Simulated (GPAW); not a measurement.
CaF2:

```
Ca F
1.0
     3.74957    0.00000    0.00000
     0.00000    3.74957    0.00000
     0.00000    0.00000    3.02289
Ca F
1 2
Direct
  0.00000 0.00000 0.50000
  0.50000 0.00000 0.00000
  0.00000 0.50000 0.00000
```

The cell comes from a database or a generator and needn't be the stable form of this composition.

Base run:

```yaml
Program: GPAW 26.7.0
Functional: r2SCAN
Potentials_or_basis: GPAW PAW data sets (gpaw-data 1.2.1)
Cutoff: 800 eV
Basis: pw
k_mesh: 6 × 6 × 7
Occupations: fermi-dirac, width 0.05 eV
Spin: no spin polarisation
```

Its results: band gap on the k mesh 5.82 eV, indirect (least direct gap 6.41 eV); pressure -4.6 GPa.

The run is repeated on the same cell with these changes: functional from r2SCAN to PBEsol; potentials or basis from GPAW PAW data sets (gpaw-data 1.2.1) to PAW data sets generated in the run's folder for this functional. What comes out?

Band gap on the k mesh 5.06 eV, indirect (least direct gap 5.66 eV); pressure -5.0 GPa.

Caveats: the PAW data sets were made with another functional, which shifts forces and pressure a little (some runs).

Not every run made on this cell is shown here.

Wall-clock times with 3 atoms in the input: PBEsol band structure, 2.3 min; r2SCAN band structure, 6.5 min. They ran on one thread of Intel Xeon at 2.5 GHz (Skylake/Cascade Lake). The times give a sense of scale, and aren't a controlled comparison. The hosts were shared with other jobs, which can slow a run.
